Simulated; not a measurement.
MgS: the effect of functional

Crystal: MgS.

```
S Mg
1.0
     4.06134    0.00000    0.00000
    -2.03067    3.51723    0.00000
     0.00000    0.00000    6.47489
S Mg
2 2
Direct
  0.66667 0.33333 0.87924
  0.33333 0.66667 0.37924
  0.33333 0.66667 0.99575
  0.66667 0.33333 0.49575
```

The cell comes from a database or a generator and needn't be the stable form of this composition.

The cell isn't the ideal one: volume scaled by 1.02.

Alike in all runs:

```yaml
Program: an electronic-structure code
Task: single point
Potentials_or_basis: all-electron LAPW, scalar-relativistic
Cutoff: 189 eV (chosen from the basis error)
Basis_error_allowed: 0.002 eV/atom
k_mesh: 8 × 8 × 4
Occupations: fermi-dirac, width 0.05 eV
Spin: no spin polarisation
```

```tsv
functional	gap on the mesh (eV)	pressure (GPa)	largest force (eV/Å)
LDA	3.05	-3.1	0.05
PBEsol	?	?	?
r2SCAN	4.01	-1.1	0.06
```

Question: What does the run with functional PBEsol give?

Answer: gap on the mesh 3.17 eV; pressure -1.4 GPa; largest force 0.05 eV/Å.

Timing: 3 timed runs behind this (inputs of 4 atoms) needed 7.4 to 9.8 s of wall time each, on 2 threads of Arm Neoverse V1 or Arm Neoverse V2. The hosts were shared, so the times are rough. The program was a development build.
